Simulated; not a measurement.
# A series in volume scale on GaN

All results are calculated. Periodic Kohn-Sham DFT of a crystal at fixed atoms, scaled to volume_scale times the given cell; pressure positive in compression, energy less spherical unpolarised free atoms, largest_vzz the field gradient of largest size among the nuclei.

The cell before it is scaled or strained (space group Fm-3m, No. 225):
```
cell vectors (Å)
   0.0000     1.9925     1.9925
   1.9925     0.0000     1.9925
   1.9925     1.9925     0.0000
atoms (fractions of the cell vectors)
Ga  0.50000  0.50000  0.50000
N   0.00000  0.00000  0.00000
```

Settings of every row: method frozen-core PAW; functional PBE; relativity scalar; k mesh 13x13x13; filling fermi-dirac; smearing width 0.02 eV; wave cutoff 420 eV; paw set soft_2.

Atom start moment: 0 on all atoms.

Limits: all rows lie far from zero pressure; cell far from its zero-pressure volume.

```csv
row,volume scale,V (Å³/atom),pressure (GPa)
1,0.94,7.436,103.109
2,0.9405,7.44,102.784
3,0.96,7.594,90.676
4,0.98,7.752,79.383
5,0.99,7.831,74.124
6,1,7.91,69.109
7,1.01,7.989,64.321
8,1.02,8.069,?
9,1.04,8.227,51.226
```

Question: what pressure should row 8 give?

Worked fit of pressure. Take u = (V_r/V)^(2/3) − 1 with V_r = 7.7915 Å³ an atom, which is twice the finite (Eulerian) strain; such expansions in the strain, on which the Birch-Murnaghan equation of state is built, carry the rest volume and the bulk modulus. The shown rows have u = 0.03162, 0.03125, 0.01726, 0.00339, -0.00337, -0.01001, -0.01655, -0.03561. Least squares give pressure = 76.7237 + 778.694 × u + 1762.02 × u² GPa; a straight line predicts inner rows, each left out in turn, worse (root mean square 0.83 against 0.0084 GPa). The rows lie off it by 0.001, 0.005, -0.013, -0.001, 0.004, 0.003, 0.002, -0.003 (root mean square 0.0054 GPa). The withheld row has u = -0.02306, so the fit gives 76.7237 + 778.694 × (-0.02306) + 1762.02 × (-0.02306)² = 59.704 GPa.

The calculation gave 59.752 GPa. The fit lies 0.048 GPa (0.093 % of the column's range) below it; its largest miss of a shown row is 0.013 GPa.

Run times: 9 timed runs behind this (inputs of 2 atoms) took 3.5 to 14 s of wall time each (median 4.4 s), on one thread of Intel Xeon Platinum 8175M (Skylake/Cascade Lake), where recorded. Some hosts were shared, and the program was a development build.
